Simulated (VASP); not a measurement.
Crystal: CsCaF3.

```
CELL_PARAMETERS angstrom
4.52053 0.00000 0.00000
0.00000 4.52053 0.00000
0.00000 0.00000 4.52053
ATOMIC_POSITIONS crystal
Cs 0.00000 0.00000 0.00000
Ca 0.50000 0.50000 0.50000
F 0.50000 0.50000 0.00000
F 0.50000 0.00000 0.50000
F 0.00000 0.50000 0.50000
```

The cell comes from a database or a generator and needn't be the stable form of this composition.

Base run:

* Program: VASP 6.6.1
* Functional: RPBE
* Potentials or basis: VASP PAW PBE potentials, release 64 (Cs_sv, Ca_sv, F)
* Cutoff: 520 eV
* k mesh: 6 × 6 × 6
* Occupations: fermi-dirac, width 0.05 eV
* Spin: no spin polarisation

Its results: band gap on the k mesh 7.45 eV, indirect (least direct gap 7.49 eV).

The run is repeated on the same cell with these changes: functional from RPBE to PW91; further incar settings from ALGO = Normal; EDIFF = 1e-06 to ALGO = Normal; EDIFF = 1e-07; NBANDS = 28. What comes out?

Band gap on the k mesh 7.19 eV, indirect (least direct gap 7.22 eV).

Caveats: spin-orbit coupling is left out, which moves the levels of the heavy elements.

Wall time of the runs with 5 atoms in the input: RPBE band structure, 65 s; PW91 band structure, 80 s. They ran on one MPI rank of Intel Xeon 6975P-C (Granite Rapids). Launch command: `mpirun -np 1 vasp_std > vasp.out`. This isn't a like-for-like benchmark. The hosts were shared with other jobs, which can slow a run.
